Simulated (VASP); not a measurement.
Al2O3:

```
Al O
1.0
     2.39880    1.38495    4.46271
    -2.39880    1.38495    4.46271
     0.00000   -2.76990    4.46271
Al O
4 6
Direct
  0.69320 0.69320 0.69320
  0.30680 0.30680 0.30680
  0.50000 0.50000 0.50000
  0.00000 0.00000 0.00000
  0.10797 0.39604 0.72036
  0.27964 0.89203 0.60396
  0.60396 0.27964 0.89203
  0.39604 0.72036 0.10797
  0.72036 0.10797 0.39604
  0.89203 0.60396 0.27964
```

Measurements of this composition are mostly on another form, of space group No. 167.

```yaml
Program: VASP 6.6.1
Task: relaxation of cell and atoms
Functional: revPBE
Potentials_or_basis: VASP PAW PBE potentials, release 64 (Al, O)
Cutoff: 600 eV
k_mesh: 5 × 5 × 5
Occupations: fermi-dirac, width 0.05 eV
Spin: no spin polarisation
```

At the start: pressure 11.0 GPa; volume 8.90 Å³/atom.

**Question.** Where does the relaxation end?

**Answer.** Over 11 steps the energy falls by 14.6 meV/atom and the volume is 9.35 Å³/atom (+5.1 %); space group R-3 (No. 148, to 0.05 Å).

The path:
```
step  energy change (eV)  largest force (eV/Å)  pressure (GPa)  volume (Å³)
   1              0.0000                0.3201           11.01        88.96
   2             -0.0170                0.5662           -8.34        97.06
   3             -0.1404                0.1743            0.23        93.01
   4             -0.1404                0.1659            0.42        92.92
   5             -0.1454                0.0416            0.19        93.25
   6             -0.1455                0.0544            0.16        93.30
   7             -0.1462                0.0462           -0.09        93.46
   8             -0.1462                0.0446           -0.14        93.49
   9             -0.1464                0.0207            0.06        93.43
  10             -0.1464                0.0156            0.09        93.42
  11             -0.1465                0.0044           -0.04        93.47
```

Final structure:
```yaml
crystal:
  lattice:
    - [2.43529, 1.40602, 4.54982]
    - [-2.43529, 1.40602, 4.54982]
    - [0.00000, -2.81204, 4.54982]
  atoms:
    - { symbol: Al, position: [0.69287, 0.69287, 0.69287] }
    - { symbol: Al, position: [0.30713, 0.30713, 0.30713] }
    - { symbol: Al, position: [0.50000, 0.50000, 0.50000] }
    - { symbol: Al, position: [0.00000, 0.00000, 0.00000] }
    - { symbol: O, position: [0.10740, 0.39645, 0.72022] }
    - { symbol: O, position: [0.27978, 0.89260, 0.60355] }
    - { symbol: O, position: [0.60355, 0.27978, 0.89260] }
    - { symbol: O, position: [0.39645, 0.72022, 0.10740] }
    - { symbol: O, position: [0.72022, 0.10740, 0.39645] }
    - { symbol: O, position: [0.89260, 0.60355, 0.27978] }
```

Caveat: the PAW data sets were made with another functional, which shifts forces and pressure a little.

Timing: the revPBE cell relaxation behind this (10 atoms in its input) took 6.1 min of wall time on one MPI rank of AMD EPYC 9R45 (Zen 5). Command: `mpirun -np 1 vasp_std > vasp.out`. The host was shared, so the time is rough.
